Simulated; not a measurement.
# ZrO2: B interstitial

The task here is to estimate one member of a computed series from the others.

Program: an electronic-structure code. Level of theory: DFT PBE, scalar-relativistic, plane waves, PAW. These are calculated values, not measurements.

3 further runs of the same task are left out: 3 set aside as unsound or not needed.

### The system as given

Symmetry: Pca2_1, No. 29, orthorhombic system. The conventional cell has a = 5.324 Å, b = 5.098 Å, c = 5.128 Å, α = 90.00°, β = 90.00°, γ = 90.00°. Zr (site symmetry 1) is surrounded by 7 O at 2.04 to 2.30 Å. Around O (site symmetry 1) lie 4 Zr at 2.14 to 2.30 Å. O (site symmetry 1) has 3 Zr at 2.04 to 2.18 Å in its first shell of neighbours.

Coordinates:

```cif
data_structure
_symmetry_space_group_name_H-M 'Pca2_1'
_symmetry_Int_Tables_number 29
_cell_length_a 5.3238
_cell_length_b 5.0981
_cell_length_c 5.1280
_cell_angle_alpha 90.000
_cell_angle_beta 90.000
_cell_angle_gamma 90.000
_cell_volume 139.18
loop_
_atom_site_label
_atom_site_type_symbol
_atom_site_symmetry_multiplicity
_atom_site_Wyckoff_symbol
_atom_site_fract_x
_atom_site_fract_y
_atom_site_fract_z
_atom_site_occupancy
Zr1 Zr 4 a 0.03060 0.73424 0.74990 1
O1 O 4 a 0.22600 0.46540 0.50149 1
O2 O 4 a 0.36446 0.93496 0.60461 1
```

It goes back to an entry of the Materials Project, which need not be the stable form.

It is the result of an earlier relaxation at this level (volume 11.60 Å³/atom; gap on the mesh: 3.86 eV).

The host's static dielectric tensor, from an earlier linear-response run, has a mean of 28.98.

The perfect supercell (rows 1 -1 -1; -1 -1 1; -1 1 -1 in vectors of this cell) was computed beforehand with the same settings: E(σ→0) = -85183.3897 eV for 48 atoms, gap 3.98 eV on its own mesh.

The first run:

Contents of input.yaml:

```yaml
crystal:
  lattice:
    - [5.3237934941, -5.098096509, -5.12796744]
    - [-5.3237934941, -5.098096509, 5.12796744]
    - [-5.3237934941, 5.098096509, -5.12796744]
  atoms:
    - { symbol: Zr, position: [0.2579322405, 0.1175802472, 0.1097479895] }
    - { symbol: Zr, position: [0.7579322405, 0.1175802472, 0.6097479895] }
    - { symbol: Zr, position: [0.7579322405, 0.6175802472, 0.1097479895] }
    - { symbol: Zr, position: [0.2579322405, 0.6175802472, 0.6097479895] }
    - { symbol: Zr, position: [0.4921677422, 0.101815749, 0.8597479895] }
    - { symbol: Zr, position: [0.9921677422, 0.101815749, 0.3597479895] }
    - { symbol: Zr, position: [0.9921677422, 0.601815749, 0.8597479895] }
    - { symbol: Zr, position: [0.4921677422, 0.601815749, 0.3597479895], spin: 0.167 }
    - { symbol: Zr, position: [0.7421677422, 0.8824197528, 0.8903519933] }
    - { symbol: Zr, position: [0.2421677422, 0.8824197528, 0.3903519933] }
    - { symbol: Zr, position: [0.2421677422, 0.3824197528, 0.8903519933] }
    - { symbol: Zr, position: [0.7421677422, 0.3824197528, 0.3903519933] }
    - { symbol: Zr, position: [0.5079322405, 0.898184251, 0.1403519933] }
    - { symbol: Zr, position: [0.0079322405, 0.898184251, 0.6403519933] }
    - { symbol: Zr, position: [0.0079322405, 0.398184251, 0.1403519933] }
    - { symbol: Zr, position: [0.5079322405, 0.398184251, 0.6403519933] }
    - { symbol: O, position: [0.5165552414, 0.1543020733, 0.1362523778] }
    - { symbol: O, position: [0.0165552414, 0.1543020733, 0.6362523778] }
    - { symbol: O, position: [0.0165552414, 0.6543020733, 0.1362523778] }
    - { symbol: O, position: [0.5165552414, 0.6543020733, 0.6362523778], spin: 0.167 }
    - { symbol: O, position: [0.230218933, 0.8502899009, 0.0154644492] }
    - { symbol: O, position: [0.730218933, 0.8502899009, 0.5154644492], spin: 0.167 }
    - { symbol: O, position: [0.730218933, 0.3502899009, 0.0154644492] }
    - { symbol: O, position: [0.230218933, 0.3502899009, 0.5154644492] }
    - { symbol: O, position: [0.6651745483, 0.0352455162, 0.7654644492], spin: 0.167 }
    - { symbol: O, position: [0.1651745483, 0.0352455162, 0.2654644492] }
    - { symbol: O, position: [0.1651745483, 0.5352455162, 0.7654644492] }
    - { symbol: O, position: [0.6651745483, 0.5352455162, 0.2654644492] }
    - { symbol: O, position: [0.4819503046, 0.8696971364, 0.8862523778] }
    - { symbol: O, position: [0.9819503046, 0.8696971364, 0.3862523778] }
    - { symbol: O, position: [0.9819503046, 0.3696971364, 0.8862523778] }
    - { symbol: O, position: [0.4819503046, 0.3696971364, 0.3862523778] }
    - { symbol: O, position: [0.480218933, 0.9647544838, 0.3799290321] }
    - { symbol: O, position: [0.980218933, 0.9647544838, 0.8799290321] }
    - { symbol: O, position: [0.980218933, 0.4647544838, 0.3799290321] }
    - { symbol: O, position: [0.480218933, 0.4647544838, 0.8799290321] }
    - { symbol: O, position: [0.7319503046, 0.8456979267, 0.1122531681] }
    - { symbol: O, position: [0.2319503046, 0.8456979267, 0.6122531681] }
    - { symbol: O, position: [0.2319503046, 0.3456979267, 0.1122531681] }
    - { symbol: O, position: [0.7319503046, 0.3456979267, 0.6122531681] }
    - { symbol: O, position: [0.9151745483, 0.1497100991, 0.1299290321] }
    - { symbol: O, position: [0.4151745483, 0.1497100991, 0.6299290321] }
    - { symbol: O, position: [0.4151745483, 0.6497100991, 0.1299290321] }
    - { symbol: O, position: [0.9151745483, 0.6497100991, 0.6299290321] }
    - { symbol: O, position: [0.7665552414, 0.1303028636, 0.3622531681] }
    - { symbol: O, position: [0.2665552414, 0.1303028636, 0.8622531681] }
    - { symbol: O, position: [0.2665552414, 0.6303028636, 0.3622531681], spin: 0.167 }
    - { symbol: O, position: [0.7665552414, 0.6303028636, 0.8622531681] }
    - { symbol: B, position: [0.5208333333, 0.8125, 0.5416666667], spin: 0.167 }
  host:
    lattice:
      - [5.3237934941, 0.0, 0.0]
      - [0.0, 5.098096509, 0.0]
      - [0.0, 0.0, 5.12796744]
    atoms:
      - { symbol: Zr, position: [0.0306040038, 0.7342355017, 0.7499000173] }
      - { symbol: Zr, position: [0.5306040038, 0.2657644983, 0.7499000173] }
      - { symbol: Zr, position: [0.9693959962, 0.2657644983, 0.2499000173] }
      - { symbol: Zr, position: [0.4693959962, 0.7342355017, 0.2499000173] }
      - { symbol: O, position: [0.2260007903, 0.4653950631, 0.501494454] }
      - { symbol: O, position: [0.3644645829, 0.9349556152, 0.6046065187] }
      - { symbol: O, position: [0.8644645829, 0.0650443848, 0.6046065187] }
      - { symbol: O, position: [0.7260007903, 0.5346049369, 0.501494454] }
      - { symbol: O, position: [0.1355354171, 0.9349556152, 0.1046065187] }
      - { symbol: O, position: [0.7739992097, 0.5346049369, 0.001494454] }
      - { symbol: O, position: [0.6355354171, 0.0650443848, 0.1046065187] }
      - { symbol: O, position: [0.2739992097, 0.4653950631, 0.001494454] }
basis:
  ecutwfc: 420
  xc_grid: 2
kpoints:
  mp_grid: { grid: [2, 2, 2], shift: [0.5, 0.5, 0.5] }
hamiltonian:
  xc: pbe
scf:
  occupations: { method: gaussian, width: 0.01 }
output:
  forces: true
  stress: false
  eigenvalues: true
  populations: true
  charged_corrections:
    defect_position: [0.52083333, 0.8125, 0.54166667]
    epsilon: [[24.1194, 0.0, 0.0], [0.0, 32.312, 0.0], [0.0, 0.0, 30.5093]]
  write_density: true
  write_potential: true
  elf: true
  volumetric_format: npy
magnetization:
  spin_polarized: true
relax:
  adjacent_minimum: "off"
  f_tol: 0.025
  max_steps: 45
```

On the command line:

```bash
$ dft run input.yaml --threads 4 --pin off --max-ram 10240MiB --backend cpu --events-out ev --progress --plain --runs-dir out
```

Steps of the session up to this table: Relaxing the defect, charge 0; More of the same log: B interstitial, charge +0, atoms relaxed at the host's cell; Relaxing the defect, charge +1; Relaxing the defect, charge +2; More of the same log: B interstitial, charge +2, atoms relaxed at the host's cell; Relaxing the defect, charge +3.

One table of the session follows, with a row left open; its other results are not shown here.

It belongs to the step «Formation energy and levels». 

| charge | E(defect cell) - E(host) (eV) | image and alignment correction (eV) | over the neutral state, Fermi level at the valence top (eV) | formation energy (eV) | largest move (Å) |
| --- | --- | --- | --- | --- | --- |
| +3 | -194.982 | 1.112 | -9.431 | -5.51 | 0.88 |
| +2 | ? | ? | ? | ? | ? |
| +1 | -166.089 | 0.292 | -2.986 | 0.93 | 0.91 |
| 0 | -151.998 | 0.000 | 0.000 | 3.92 | 0.82 |

Q: Estimate the row for charge = +2 from the others.

Worked estimate for «E(defect cell) - E(host) (eV)». A straight line through the neighbours (3, -194.982) and (1, -166.089) gives -194.982 + (-166.089 + 194.982) × (2 − 3) / (1 − 3) = -180.536; a parabola fitted to 3 rows on both sides gives -180.417.

As computed: E(defect cell) - E(host) (eV): -180.287; image and alignment correction (eV): 0.655; over the neutral state, Fermi level at the valence top (eV): -6.007; formation energy (eV): -2.09; largest move (Å): 0.75. In «E(defect cell) - E(host) (eV)» the line misses by -0.249 and the parabola by -0.130.

Atoms are taken from and returned to the elements' standard states: B -155.914 eV an atom at this level. Charged cells are corrected for image charges with the static dielectric tensor and aligned with the host's potential at far atoms (dft place-levels); the valence top of the host lies at 10.814 eV on the runs' scale, and no band-filling term is added.

Time and hardware: 9 of the runs behind this took 19 s to 17 min of wall time each (median 3 min), on 4 threads of Arm Neoverse V2. Among them: PBE single point (48 atoms), 19 s; PBE cell relaxation (12 atoms), 81 s; PBE phonon run, 4.9 min; PBE relaxation (4 runs, 49 atoms), 3 to 17 min each. This isn't a like-for-like benchmark. The machines were shared, and the program was a development build.
